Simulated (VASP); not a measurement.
# AlPt (Pm-3m) in VASP: single point with PBE

Aim: the single point of AlPt with PBE.

All numbers are computed with VASP 6.6.1; they aren't measurements. Logs are shortened: lines on timing, memory, paths and dates and some standing lists are left out, and cuts for length are marked.

### 1 The cell of the first run

Symmetry: Pm-3m, No. 221, cubic system. Conventional cell: a = 3.092 Å, b = 3.092 Å, c = 3.092 Å, α = 90.00°, β = 90.00°, γ = 90.00°. Al (site symmetry m-3m) is surrounded by 8 Pt at 2.68 Å. Pt (site symmetry m-3m) has 8 Al at 2.68 Å as nearest neighbours.

Measurements of this composition are mostly on another form, of space group No. 198.

### 2 Single point, PBE (the relaxed cell repeated 8 times, on the trajectory's mesh)

INCAR

```
PREC     = Accurate       # precision mode
ENCUT    = 520            # plane-wave cutoff, eV
EDIFF    = 1E-6           # SCF threshold, eV
ISMEAR   = 0              # smearing method
SIGMA    = 0.1            # smearing width, eV
LREAL    = Auto         
LASPH    = True           # aspherical terms in the spheres
NELM     = 100            # most SCF steps
ALGO     = Fast           # electronic algorithm
ISIF     = 2              # what is computed and relaxed
LWAVE    = False          # write WAVECAR
LCHARG   = True           # write CHGCAR
GGA      = PE             # functional
LELF     = True           # ELF
LVHAR    = True         
NBANDS   = 66             # bands
ISYM     = 0
```

KPOINTS

```
Automatic mesh
0
Gamma
  4 4 4
  0.5 0.5 0.5
```

POSCAR

```
AlPt
1.0
    0.0000000000      0.0000000000      6.1830920000
    6.1830920000      0.0000000000      0.0000000000
    0.0000000000      6.1830920000      0.0000000000
Al Pt
8 8
Direct
    0.0000000000      0.0000000000      0.0000000000
    0.5000000000      0.0000000000      0.0000000000
    0.0000000000      0.0000000000      0.5000000000
    0.5000000000      0.0000000000      0.5000000000
    0.0000000000      0.5000000000      0.0000000000
    0.5000000000      0.5000000000      0.0000000000
    0.0000000000      0.5000000000      0.5000000000
    0.5000000000      0.5000000000      0.5000000000
    0.2500000000      0.2500000000      0.2500000000
    0.7500000000      0.2500000000      0.2500000000
    0.2500000000      0.2500000000      0.7500000000
    0.7500000000      0.2500000000      0.7500000000
    0.2500000000      0.7500000000      0.2500000000
    0.7500000000      0.7500000000      0.2500000000
    0.2500000000      0.7500000000      0.7500000000
    0.7500000000      0.7500000000      0.7500000000
```

Potentials or basis: VASP PAW PBE potentials, release 64 (Al, Pt).

Started as:

```bash
> cat potpaw_PBE.64/Al/POTCAR potpaw_PBE.64/Pt/POTCAR > POTCAR
> mpirun -np 1 vasp_std > vasp.out
```

OUTCAR:

```text
PREC = Accurate
   ENCUT = 520
   EDIFF = 1E-6
   ISMEAR = 0
   LREAL = Auto
   LASPH = True
   NELM = 100
   ISIF = 2
   GGA = PE
   ISYM = 0

 ion  position               nearest neighbor table
   1  0.000  0.000  0.000-   9 2.68  10 2.68  11 2.68  12 2.68  13 2.68  14 2.68  15 2.68  16 2.68
                             5 3.09   2 3.09   3 3.09   3 3.09   5 3.09   2 3.09
   2  0.500  0.000  0.000-   9 2.68  10 2.68  11 2.68  12 2.68  13 2.68  14 2.68  15 2.68  16 2.68
                             6 3.09   1 3.09   4 3.09   4 3.09   6 3.09   1 3.09
   3  0.000  0.000  0.500-   9 2.68  10 2.68  11 2.68  12 2.68  13 2.68  14 2.68  15 2.68  16 2.68
                             7 3.09   1 3.09   4 3.09   1 3.09   7 3.09   4 3.09
   4  0.500  0.000  0.500-   9 2.68  10 2.68  11 2.68  12 2.68  13 2.68  14 2.68  15 2.68  16 2.68
                             8 3.09   2 3.09   3 3.09   2 3.09   8 3.09   3 3.09
   5  0.000  0.500  0.000-   9 2.68  10 2.68  11 2.68  12 2.68  13 2.68  14 2.68  15 2.68  16 2.68
                             7 3.09   1 3.09   6 3.09   7 3.09   1 3.09   6 3.09
   6  0.500  0.500  0.000-   9 2.68  10 2.68  11 2.68  12 2.68  13 2.68  14 2.68  15 2.68  16 2.68
                             8 3.09   2 3.09   5 3.09   8 3.09   2 3.09   5 3.09
   7  0.000  0.500  0.500-   9 2.68  10 2.68  11 2.68  12 2.68  13 2.68  14 2.68  15 2.68  16 2.68
                             8 3.09   3 3.09   5 3.09   5 3.09   3 3.09   8 3.09
   8  0.500  0.500  0.500-   9 2.68  10 2.68  11 2.68  12 2.68  13 2.68  14 2.68  15 2.68  16 2.68
                             7 3.09   4 3.09   6 3.09   6 3.09   4 3.09   7 3.09
   9  0.250  0.250  0.250-   1 2.68   2 2.68   3 2.68   4 2.68   5 2.68   6 2.68   7 2.68   8 2.68
                            10 3.09  11 3.09  13 3.09  11 3.09  13 3.09  10 3.09
  10  0.750  0.250  0.250-   1 2.68   2 2.68   3 2.68   4 2.68   5 2.68   6 2.68   7 2.68   8 2.68
                             9 3.09  12 3.09  14 3.09  12 3.09  14 3.09   9 3.09
  11  0.250  0.250  0.750-   1 2.68   2 2.68   3 2.68   4 2.68   5 2.68   6 2.68   7 2.68   8 2.68
                             9 3.09  12 3.09  15 3.09   9 3.09  15 3.09  12 3.09
  12  0.750  0.250  0.750-   1 2.68   2 2.68   3 2.68   4 2.68   5 2.68   6 2.68   7 2.68   8 2.68
                            10 3.09  11 3.09  16 3.09  10 3.09  16 3.09  11 3.09
  13  0.250  0.750  0.250-   1 2.68   2 2.68   3 2.68   4 2.68   5 2.68   6 2.68   7 2.68   8 2.68
                             9 3.09  14 3.09  15 3.09  15 3.09   9 3.09  14 3.09
  14  0.750  0.750  0.250-   1 2.68   2 2.68   3 2.68   4 2.68   5 2.68   6 2.68   7 2.68   8 2.68
                            10 3.09  13 3.09  16 3.09  16 3.09  10 3.09  13 3.09
  15  0.250  0.750  0.750-   1 2.68   2 2.68   3 2.68   4 2.68   5 2.68   6 2.68   7 2.68   8 2.68
                            11 3.09  13 3.09  16 3.09  13 3.09  11 3.09  16 3.09
  16  0.750  0.750  0.750-   1 2.68   2 2.68   3 2.68   4 2.68   5 2.68   6 2.68   7 2.68   8 2.68
                            12 3.09  14 3.09  15 3.09  14 3.09  12 3.09  15 3.09

IMPORTANT INFORMATION: All symmetrisations will be switched off!
NOSYMM: (Re-)initialisation of all symmetry stuff for point group C_1.

----------------------------------------------------------------------------------------

                                     Primitive cell

  volume of cell :     236.3835

  direct lattice vectors                    reciprocal lattice vectors
     0.000000000  0.000000000  6.183092000     0.000000000  0.000000000  0.161731380
     6.183092000  0.000000000  0.000000000     0.161731380  0.000000000  0.000000000
     0.000000000  6.183092000  0.000000000     0.000000000  0.161731380  0.000000000

  length of vectors
     6.183092000  6.183092000  6.183092000     0.161731380  0.161731380  0.161731380

  position of ions in fractional coordinates (direct lattice)
     0.000000000  0.000000000  0.000000000
     0.500000000  0.000000000  0.000000000
     0.000000000  0.000000000  0.500000000
     0.500000000  0.000000000  0.500000000
     0.000000000  0.500000000  0.000000000
     0.500000000  0.500000000  0.000000000
[... 8 lines left out ...]
     0.250000000  0.750000000  0.750000000
     0.750000000  0.750000000  0.750000000

  ion indices of the primitive-cell ions
   primitive index   ion index
                 1           1
                 2           2
                 3           3
                 4           4
                 5           5
                 6           6
[... 8 lines left out ...]
                15          15
                16          16

----------------------------------------------------------------------------------------

 KPOINTS: Automatic mesh

Automatic generation of k-mesh.
 Grid dimensions read from file:
 generate k-points for:    4    4    4

 Generating k-lattice:

  Cartesian coordinates                     Fractional coordinates (reciprocal lattice)
     0.000000000  0.000000000  0.040432845     0.250000000  0.000000000  0.000000000
     0.040432845  0.000000000  0.000000000     0.000000000  0.250000000  0.000000000
     0.000000000  0.040432845  0.000000000     0.000000000  0.000000000  0.250000000

  Length of vectors
     0.040432845  0.040432845  0.040432845

  Shift w.r.t. Gamma in fractional coordinates (k-lattice)
     0.500000000  0.500000000  0.500000000

 Subroutine IBZKPT returns following result:
 ===========================================

 Found     32 irreducible k-points:

 Following reciprocal coordinates:
            Coordinates               Weight
  0.125000  0.125000  0.125000      2.000000
 -0.125000  0.125000  0.125000      2.000000
 -0.125000 -0.125000  0.125000      2.000000
  0.125000 -0.125000  0.125000      2.000000
  0.375000  0.125000  0.125000      2.000000
  0.125000  0.375000  0.125000      2.000000
[... 16 lines left out ...]
 -0.375000 -0.375000  0.125000      2.000000
 -0.125000 -0.375000  0.375000      2.000000
 [... further k-points ...]
   k-points           NKPTS =     32   k-points in BZ     NKDIM =     32   number of bands    NBANDS=     66
   number of dos      NEDOS =    301   number of ions     NIONS =     16
   total plane-waves  NPLWV = 110592
   dimension x,y,z NGX =    48 NGY =   48 NGZ =   48
   dimension x,y,z NGXF=    96 NGYF=   96 NGZF=   96
   ions per type =               8   8
   NGX,Y,Z   is equivalent  to a cutoff of  12.91, 12.91, 12.91 a.u.
   NGXF,Y,Z  is equivalent  to a cutoff of  25.81, 25.81, 25.81 a.u.
 SYSTEM =  unknown system
   PREC   = accura    normal or accurate (medium, high low for compatibility)
   ISTART =      0    job   : 0-new  1-cont  2-samecut
   ICHARG =      2    charge: 1-file 2-atom 10-const
   ISPIN  =      1    spin polarized calculation?
   LNONCOLLINEAR =      F non collinear calculations
   LSORBIT =      F    spin-orbit coupling
   LASPH  =      T    aspherical Exc in radial PAW
   ENCUT  =  520.0 eV  38.22 Ry    6.18 a.u.  11.50 11.50 11.50*2*pi/ulx,y,z
   NELM   =    100;   NELMIN=  2; NELMDL= -5     # of ELM steps
   EDIFF  = 0.1E-05   stopping-criterion for ELM
   LREAL  =      T    real-space projection
   EDIFFG = 0.1E-04   stopping-criterion for IOM
   NSW    =      0    number of steps for IOM
   IBRION =     -1    ionic relax: 0-MD 1-quasi-New 2-CG
   NFREE  =      0    steps in history (QN), initial steepest desc. (CG)
   ISIF   =      2    stress and relaxation
   ISYM   =      0    0-nonsym 1-usesym 2-fastsym
   POTIM  = 0.5000    time-step for ionic-motion
   TEBEG  =    0.0;   TEEND  =   0.0 temperature during run
   PSTRESS=    0.0 pullay stress
   NELECT =     104.0000    total number of electrons
   NUPDOWN=      -1.0000    fix difference up-down
   EMIN   =  10.00;   EMAX   =-10.00  energy-range for DOS
   EFERMI =   0.00;   METHOD = LEGACY
   ISMEAR =     0;   SIGMA  =   0.10  broadening in eV -4-tet -1-fermi 0-gaus
   EFERMI_NEDOS =   21; number of points for ismear=-14 and -15
   IALGO  =     68    algorithm
   IMIX   =      4    mixing-type and parameters
     AMIX     =   0.40;   BMIX     =  1.00
     AMIX_MAG =   1.60;   BMIX_MAG =  1.00
  volume/ion in A,a.u.               =      14.77        99.70
  Fermi-wavevector in a.u.,A,eV,Ry     =   1.245127  2.352948 21.093665  1.550341
  Thomas-Fermi vector in A             =   2.379363
   LORBIT       =      0    0 simple, 1 ext, 2 COOP (PROOUT), +10 PAW based schemes
   GGA     = PE    functional components
   LHFCALC =     F    Hartree Fock is set to
   AEXX    =    0.0000 exact exchange contribution
   IVDW    =     0    specifies the selected vdW correction
   LEPSILON=     F    determine dielectric tensor
   LRPA    =     F    only Hartree local field effects (RPA)
 non-spin polarized calculation
 RMM-DIIS sequential band-by-band and
 Gauss-broadening in eV      SIGMA  =   0.10
  energy-cutoff  :      520.00
  volume of cell :      236.38
 maximum number of plane-waves:      6376
 NGX is ok and might be reduce to    48
   NGX = 23   NGY = 23   NGZ = 23

 number of electron     103.9999975 magnetization

 Free energy of the ion-electron system (eV)
  ---------------------------------------------------
  ext. energy  EPLUGINS =         0.00000000
  ---------------------------------------------------
  free energy    TOTEN  =       -93.66664757 eV

  energy without entropy =      -93.66507832  energy(sigma->0) =      -93.66586294

 E-fermi :  10.7679     XC(G=0): -12.0926

 val. band max:       10.5873550468   @ k =  -0.3750   0.1250   0.1250
 cond. band min:      10.9189230251   @ k =   0.1250   0.1250   0.1250
 fundamental gap:      0.3315679783
 Fermi energy:        10.7679419247

 k-point     1 :       0.1250    0.1250    0.1250
  band No.  band energies     occupation
      1      -0.5648      2.00000
      2       2.3798      2.00000
      3       2.3798      2.00000
      4       2.3798      2.00000
      5       3.2217      2.00000
      6       3.2217      2.00000
[... 56 lines left out ...]
     63      14.3462      0.00000
     64      14.3539      0.00000

 k-point     2 :      -0.1250    0.1250    0.1250
  band No.  band energies     occupation
      1      -0.5648      2.00000
      2       2.3798      2.00000
      3       2.3798      2.00000
      4       2.3798      2.00000
      5       3.2217      2.00000
      6       3.2217      2.00000
[... 1530 lines left out ...]
     63      14.2465      0.00000
     64      14.9920      0.00000

 [... further k-points ...]

 [bands above 64 left out]

------------------------ aborting loop because EDIFF is reached ----------------------------------------

  FORCE on cell =-STRESS in cart. coord.  units (eV):
  Direction    XX          YY          ZZ          XY          YZ          ZX
  --------------------------------------------------------------------------------------
  -------------------------------------------------------------------------------------
  Total       -0.5901683     -0.5901420     -0.5900603      0.0000128     -0.0000334     -0.0000168
  in kB       -4.0000863     -3.9999076     -3.9993542      0.0000868     -0.0002262     -0.0001140
  external PRESSURE =      -3.9997827 kB  Pullay stress =       0.0000000 kB

 VOLUME and BASIS-vectors are now :
 -----------------------------------------------------------------------------
  energy-cutoff  :      520.00
  volume of cell :      236.38
      direct lattice vectors                 reciprocal lattice vectors
     0.000000000  0.000000000  6.183092000     0.000000000  0.000000000  0.161731380
     6.183092000  0.000000000  0.000000000     0.161731380  0.000000000  0.000000000
     0.000000000  6.183092000  0.000000000     0.000000000  0.161731380  0.000000000

 POSITION                                       TOTAL-FORCE (eV/Angst)
 -----------------------------------------------------------------------------------
      0.00000      0.00000      0.00000        -0.000001      0.000001      0.000000
      0.00000      0.00000      3.09155        -0.000001     -0.000004     -0.000001
      0.00000      3.09155      0.00000        -0.000002     -0.000001     -0.000002
      0.00000      3.09155      3.09155         0.000001      0.000003      0.000002
      3.09155      0.00000      0.00000        -0.000000      0.000001     -0.000000
      3.09155      0.00000      3.09155         0.000000     -0.000000     -0.000002
[... 8 lines left out ...]
      4.63732      4.63732      1.54577        -0.000005     -0.000007     -0.000006
      4.63732      4.63732      4.63732        -0.000003     -0.000002     -0.000006
 -----------------------------------------------------------------------------------
    total drift:                                0.000009      0.000001      0.000009

  FREE ENERGIE OF THE ION-ELECTRON SYSTEM (eV)
  ---------------------------------------------------
  free  energy   TOTEN  =       -93.6666475695 eV

  energy  without entropy=      -93.6650783179  energy(sigma->0) =      -93.66586294
```

Run time: 4.2 min. Hardware: 1 thread of Intel Xeon 6975P-C (Granite Rapids), shared host; peak memory 0.5 GiB.

Results:

* Free energy: -93.6666 eV
* Pressure: -0.4 GPa
* Band gap on the k mesh: none (metal or under the smearing width)

Spin-orbit coupling is left out, which matters for the levels of Pt.
